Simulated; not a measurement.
Cell and atoms are relaxed with the symmetry kept. Start:

Space group R-3m:H (No. 166). a = 4.677 Å, b = 4.677 Å, c = 46.197 Å, α = 90.00°, β = 90.00°, γ = 120.00°
| atom | site | symmetry | x | y | z |
| --- | --- | --- | --- | --- | --- |
| Pb | 3a | -3m | 0.0000 | 0.0000 | 0.0000 |
| Pb | 3b | -3m | 0.6667 | 0.3333 | 0.8333 |
| I | 6c | 3m | 0.3333 | 0.6667 | 0.7932 |
| I | 6c | 3m | 0.3333 | 0.6667 | 0.9598 |

All numbers below come from DFT PBE, scalar-relativistic, plane waves, PAW.

Plane waves to 420 eV, a k mesh through Γ of 9×9×9 on the computed 6-atom cell and Gaussian smearing (0.02 eV); no spin polarisation.

Problem. What does it relax to?

Solution. The volume is unchanged to within 0.01 Å³/atom to 48.63 Å³/atom, and the energy changes by under 0.1 meV/atom. Final structure:
```
CELL_PARAMETERS angstrom
2.33872 1.35026 15.39906
-2.33872 1.35026 15.39906
0.00000 -2.70052 15.39906
ATOMIC_POSITIONS crystal
Pb 0.00000 0.00000 0.00000
Pb 0.50000 0.50000 0.50000
I 0.12649 0.12649 0.12649
I 0.87351 0.87351 0.87351
I 0.29316 0.29316 0.29316
I 0.70684 0.70684 0.70684
```

Spin–orbit coupling is left out, which can shift energies with elements as heavy as these. The cell holds layers, and where no dispersion correction was added their binding is poorly described.

This form isn't the usual stable structure of the compound.

Timing: a run of the PBE cell relaxation behind this (6 atoms in its input) took 3.1 min of wall time on one thread of Arm Neoverse V1. Launch command: `dft run input.yaml --threads 1 --pin off --max-ram 2560MiB --backend cpu --events-out ev --progress --plain --runs-dir out`. The host was shared, so the time is rough. The program was a development build.
